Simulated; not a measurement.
# Sb (R-3m): notebook

The runs below take Sb through band structure, single point, equation of state, with PBE.

Everything below comes from runs of the program. Logs are shortened: lines on timing, memory, paths and dates and some standing lists are left out, and cuts for length are marked.

## (1) The crystal as given

The structure is trigonal, space group R-3m (No. 166). The conventional cell has a = 4.308 Å, b = 4.308 Å, c = 11.274 Å, α = 90.00°, β = 90.00°, γ = 120.00°. Sb (site symmetry 3m) is surrounded by 3 Sb at 2.91 Å.

## (2) Band structure, PBE

Contents of input.yaml:

```yaml
crystal:
  lattice:
    - [2.1542, 1.2437279499, 3.758]
    - [-2.1542, 1.2437279499, 3.758]
    - [0.0, -2.4874558998, 3.758]
  atoms:
    - { symbol: Sb, position: [0.76651, 0.76651, 0.76651] }
    - { symbol: Sb, position: [0.23349, 0.23349, 0.23349] }
hamiltonian:
  xc: pbe
  pseudopotentials: { kind: paw, source: dft }
kpoints:
  mp_grid: { grid: [8, 8, 8] }
  band_path:
    path:
      - [[0.0, 0.0, 0.0], [0.5, 0.0, 0.0], [0.5, 0.2396873643, -0.2396873643]]
      - [[0.7603126357, 0.5, 0.2396873643], [0.5, 0.5, 0.5], [0.0, 0.0, 0.0], [0.3698436821, 0.0, -0.3698436821]]
      - [[0.6301563179, 0.3698436821, 0.0], [0.5, 0.5, 0.0], [0.6301563179, 0.6301563179, 0.2396873643], [0.5, 0.5, 0.5]]
      - [[0.5, 0.0, 0.0], [0.7603126357, 0.3698436821, 0.3698436821]]
    npoints: 14
scf:
  occupations: { method: fermi_dirac, width: 0.05 }
  n_extra_bands: 6
output:
  forces: true
  stress: true
  eigenvalues: true
  fatbands: false
```

Potentials or basis: built-in PAW earlier set.

The run is started by

```sh
$ dft run input.yaml --threads 2 --pin off --max-ram 5120MiB --backend cpu --events-out ev --progress --plain --runs-dir out
```

What it wrote:

```text
Warning: RAYON_NUM_THREADS=2 ignored (pool sized by the plan → 2); use --threads N
scf.n_extra_bands = 6 over 21 filled bands (N_el = 42.0): the run solves 27 bands
Engine: dft, x86_64-unknown-linux-gnu
Pseudopotentials: kind: paw
Pseudopotential: Sb, paw, valence charge 21, recommended cutoff 460 eV (normal), Sb.paw
Functional definition: PBE
  parameter kappa = 0.804
  parameter beta = 0.06672455060314922
  exchange = pbe_x(kappa = kappa, mu = beta*pi^2/3)
  correlation = pbe_c(beta = beta)
Crystal: 2 atoms, lattice volume = 60.411 Å³
Basis set: ecut = 460 eV, 1333 PW (Γ), exchange–correlation on 64×64×64 points (8 copies of the dense FFT grid, shifted against one another)
Bands: 27, of which v1, the nominal top of the filled ones, is band 21 counted from 1 (20 counted from 0)
Symmetry: 12 space group operations
Space group: R-3m (ITA 166), of the structure as read, at distance tolerance 3.9e-5 Å
k-points: 65 of 512
Non-local potential: Sb, projectors of the file, l = 0: 2, l = 1: 4, l = 2: 3, l = 3: 2
PAW form: soft (Blöchl's): semilocal exchange-correlation on the pseudo side does not see the compensation charge
PAW one-centre angular grid: Sb, 590 points (default); XC on 64 Gauss nodes
Initial density: superposition of atomic densities (chi_scale 0.1, normalization cell)
Initial wavefunctions: pseudopotential atomic-orbital guess
Functional: x = pbe(κ = 0.804, μ = 0.2195149727645171), c = pbe(β = 0.06672455060314922)
SCF iter   1: F=—  HF=-18517.047980 eV  |F-HF|=—  |Δ(HF+E_count)|=         —  Δρ=1.51e-2  dr2=1.05e-1  ethr=3.10e-3  ⟨swp⟩=6.0  Hψ=7747  notcnv=0  defer=1
preconditioner: auto → Kerker (q_TF=auto, 2.568 Å⁻¹)  [metal: Δε(μ)=0.034 eV  Ē_g=10.224 eV  σ=0.050 eV  W_gap=0.16  n_scr=14 (ndim 8)  ℏωp=15.1 eV  f_vac=0.006  D(μ)=0.38/eV (n_scr^D=0)]
SCF iter   2: F=—  HF=-18517.045474 eV  |F-HF|=—  |Δ(HF+E_count)|=   2.51e-3  Δρ=1.01e-2  dr2=4.92e-2  ethr=2.51e-4  ⟨swp⟩=2.0  Hψ=2740  notcnv=0  defer=22
SCF iter   3: F=—  HF=-18517.045559 eV  |F-HF|=—  |Δ(HF+E_count)|=   8.49e-5  Δρ=1.12e-3  dr2=1.12e-3  ethr=1.17e-4  ⟨swp⟩=2.0  Hψ=1972  notcnv=0  defer=22
SCF iter   4: F=—  HF=-18517.045992 eV  |F-HF|=—  |Δ(HF+E_count)|=   4.33e-4  Δρ=6.61e-4  dr2=4.39e-4  ethr=2.68e-6  ⟨swp⟩=3.0  Hψ=2684  notcnv=0  defer=22
SCF iter   5: F=—  HF=-18517.046219 eV  |F-HF|=—  |Δ(HF+E_count)|=   2.27e-4  Δρ=1.82e-4  dr2=2.67e-5  ethr=1.05e-6  ⟨swp⟩=2.0  Hψ=2018  notcnv=0  defer=22
SCF iter   6: F=—  HF=-18517.046243 eV  |F-HF|=—  |Δ(HF+E_count)|=   2.37e-5  Δρ=4.21e-5  dr2=1.03e-6  ethr=6.35e-8  ⟨swp⟩=3.0  Hψ=3107  notcnv=0  defer=22
SCF iter   7: F=-18517.046244 eV  HF=-18517.046244 eV  |F-HF|=3.43e-8  |Δ(HF+E_count)|=   9.20e-7  Δρ=1.25e-5  dr2=8.58e-8  ethr=2.38e-10  ⟨swp⟩=6.3  Hψ=8581  notcnv=0
SCF 1 converged in 7 iterations: F = -18517.046244 eV  dr2 = 8.58e-8
NSCF: frozen V_eff on 130 k-points
SCF converged after 7 iterations
Free energy (F): -18517.046244 eV
Harris-Foulkes:  -18517.046244 eV  (|F-HF|=3.43e-8)
Internal energy: -18517.043168 eV  (E = F + TS)
E sigma→0 (E₀):  -18517.044706 eV
Entropy (-TS):   -0.003076 eV (-1.538 meV/atom)
Fermi energy:    11.916632 eV
--- Per-component energies (eV) ---
  E_band       = -1314.661126
  E_kinetic    = 666.840481
  E_local      = -7709.258474  (includes V_loc(G=0)·N_el)
  E_nonlocal   = -49.601061
  E_hartree    = 3544.728254
  E_xc         = -1783.071274
  E_vxc        = -321.173318  (∫ρ·V_xc dr)
  E_paw        = -7434.335323  (= ΣΔE_a)
  E_vpaw       = -990.927583  (= ΣTr[D̂ρ^β])
  E_aug_tail   = -0.000467  (compensation charges beyond the density's cutoff)
  E_ewald      = -5752.345302
  E_smearing   = -0.003076  (= −TS)
  E_closure    = -0.000000  (closes the sum)
  Σ components = -18517.046244   (vs F -18517.046244, Δ=0.00e0)
--- Forces (eV/Å), atoms counted from 1 ---
  atom   1  Sb     0.00000000     0.00000000    -0.16073413
  atom   2  Sb     0.00000000    -0.00000000     0.16073413
  max |Σ_I F_I| component: 1.85e-17 eV/Å
--- Stress (GPa, compression-positive) ---
        2.887966       0.000000       0.000000
       -0.000000       2.887966      -0.000000
       -0.000000       0.000000       2.341260
  P = ⅓ Tr σ = 2.7057 GPa (27.057 kbar)
--- Band table (eV; the first three rows and the last of 65) ---
  k-point 0: bands = ["-85.6773", "-85.6773", "-85.6731", "-85.6731", "-85.6594", "-85.6562", "-17.6399", "-17.6399", "-17.5520", "-17.5520", "-17.5282", "-17.4387", "-17.4387", "-17.4336", "-17.3577", "-17.3577", "-0.9014", "7.0066", "9.7537", "10.0245", "10.0245", "13.9080", "14.5223", "14.5223", "16.9657", "16.9657", "17.0926"]
  k-point 1: bands = ["-85.6773", "-85.6772", "-85.6732", "-85.6731", "-85.6593", "-85.6563", "-17.6338", "-17.6310", "-17.5490", "-17.5469", "-17.5243", "-17.4428", "-17.4417", "-17.4373", "-17.3666", "-17.3643", "-0.7288", "6.2817", "9.7950", "9.9844", "10.2940", "13.7967", "14.0834", "14.1215", "16.4197", "16.8666", "17.0717"]
  k-point 2: bands = ["-85.6773", "-85.6769", "-85.6737", "-85.6731", "-85.6589", "-85.6566", "-17.6174", "-17.6059", "-17.5416", "-17.5326", "-17.5129", "-17.4545", "-17.4544", "-17.4440", "-17.3907", "-17.3817", "-0.2160", "4.8242", "9.8141", "9.9145", "10.7400", "13.0823", "13.1994", "13.2814", "16.7712", "17.3944", "17.9346"]
  k-point 64: bands = ["-85.6770", "-85.6770", "-85.6733", "-85.6733", "-85.6590", "-85.6567", "-17.5911", "-17.5911", "-17.5338", "-17.5338", "-17.5081", "-17.4520", "-17.4520", "-17.4516", "-17.4109", "-17.4109", "0.6394", "2.8280", "10.5095", "10.5095", "11.3674", "11.9527", "11.9527", "12.9289", "18.8516", "20.7447", "20.7447"]
```

bands.tsv:

```text
[... 152 lines left out ...]
6.176407	-97.594061	-97.593171	-97.590914	-97.589597	-97.574751	-97.573754	-29.528373	-29.481375	-29.457080	-29.423517	-29.408929	-29.391786	-29.391146	-29.366029	-29.346326	-29.302602	-10.261405	-8.930102	-5.343960	-3.240732	-2.709346	2.384323	2.873205	4.477181	5.657983	7.600279	8.430637
6.218339	-97.594078	-97.593188	-97.590899	-97.589582	-97.574771	-97.573729	-29.530998	-29.481575	-29.458123	-29.423936	-29.409398	-29.391395	-29.389707	-29.365703	-29.346622	-29.299597	-10.290921	-8.814565	-5.444629	-3.309866	-2.819618	2.367193	3.091813	4.513208	5.935813	7.746491	8.524397
```

Wall time 3.9 s (2 threads of Intel Xeon Platinum 8488C (Sapphire Rapids), shared host); peak memory 0.44 GiB.

What came out:

- Free energy: -18517.0462 eV
- Pressure: 2.7 GPa
- Largest force: 0.161 eV/Å
- Band gap on the k mesh: none (metal or under the smearing width)

Forces in eV/Å, atoms in the order of the input:
```
Sb   0.000  0.000 -0.161
Sb   0.000  0.000  0.161
```

Levels at the corners of the path, in eV from the Fermi level:
```csv
point,band 18,band 19,band 20,band 21,band 22,band 23,band 24,band 25
Γ,-4.91,-2.16,-1.89,-1.89,1.99,2.61,2.61,5.05
L,-9.73,-2.03,-1.92,-0.39,-0.29,0.10,0.40,7.51
B1,-9.14,-5.08,-4.95,-0.84,0.60,4.51,4.58,5.93
B,-9.14,-5.08,-4.95,-0.84,0.60,4.51,4.58,5.93
Z,-9.09,-1.41,-1.41,-0.55,0.04,0.04,1.01,6.93
Γ,-4.91,-2.16,-1.89,-1.89,1.99,2.61,2.61,5.05
X,-9.21,-5.39,-3.28,-3.02,2.72,3.10,4.06,5.84
Q,-9.21,-5.39,-3.28,-3.02,2.72,3.10,4.06,5.84
F,-8.09,-5.53,-3.85,-3.75,1.44,4.84,5.42,6.85
P1,-8.81,-5.44,-3.31,-2.82,2.37,3.09,4.51,5.94
Z,-9.09,-1.41,-1.41,-0.55,0.04,0.04,1.01,6.93
L,-9.73,-2.03,-1.92,-0.39,-0.29,0.10,0.40,7.51
P,-8.81,-5.44,-3.31,-2.82,2.37,3.09,4.51,5.94
```

Caveat: spin-orbit coupling is left out, which moves the levels of the heavy elements.

[end of part 1 of 2]
